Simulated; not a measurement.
Computed with DFT PBE, scalar-relativistic, plane waves, PAW. Settings: cutoff 420 eV, Γ-centred meshes no coarser than 0.19 Å⁻¹ for metals and 0.3 Å⁻¹ for insulators (2π included), Gaussian smearing.

Temperature and zero-point effects are left out. The comparison covers the computed candidates alone. The k mesh leaves about 4 meV/atom of noise in metals. Spin–orbit coupling is left out. No run is spin-polarised.

3 distinct structures were compared, and only named types are asked about.

Task: Which is lower for KSb, the CrB (K on Cr sites) or the MnP (K on Mn sites) structure, and by how much?

Result: The CrB (K on Cr sites) structure, by 64 meV/atom. It takes 40.3 Å³/atom against 40.2.

Time and hardware: 5 of the runs behind this (PBE cell relaxation) needed 36 s to 6.4 min of wall time each (median 2.8 min), on 1 to 4 threads of various Arm Neoverse and Intel Xeon processors (where recorded). Some shared hosts; development build.
